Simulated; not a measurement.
Input and command of a calculation (plane waves; scalar-relativistic PAW potentials unless the input names others):

```yaml
crystal:
  lattice:
    - [5.0176385912, 0.0, 0.0]
    - [-2.5088192956, 4.345402487, 0.0]
    - [0.0, 0.0, 2.8742045076]
  atoms:
    - { symbol: Ti, position: [0.6666666667, 0.3333333333, 0.5], spin: 2.0 }
    - { symbol: Ti, position: [0.3333333333, 0.6666666667, 0.5] }
    - { symbol: Ti, position: [0.0, 0.0, 0.0] }
    - { symbol: O, position: [0.6065794388, 0.6065794388, 0.0] }
    - { symbol: O, position: [0.3934205612, 0.0, 0.0] }
    - { symbol: O, position: [0.0, 0.3934205612, 0.0] }
basis:
  ecutwfc: 420
kpoints:
  mp_grid: { grid: [12, 12, 12] }
hamiltonian:
  xc: pbe
scf:
  occupations: { method: gaussian, width: 0.1 }
  max_iter: 60
output:
  forces: true
  eigenvalues: true
  stress: true
```

```bash
dft run input.yaml --threads 1 --pin off --max-ram 2560MiB --backend cpu --events-out ev --progress --plain --runs-dir out
```

Question: What will the program do with this input?

Answer: The program refuses it, because of a moment without spin polarisation (crystal.atoms[0].spin: not typed → 2.0). Without that key it is accepted.

Abridged log:
```
Error: inconsistent input (magnetization.spin_polarized): false but per-atom `spin:`, `per_species`, `initial_magnetization`, `magnetic_field`, or `spin_locking` is set
```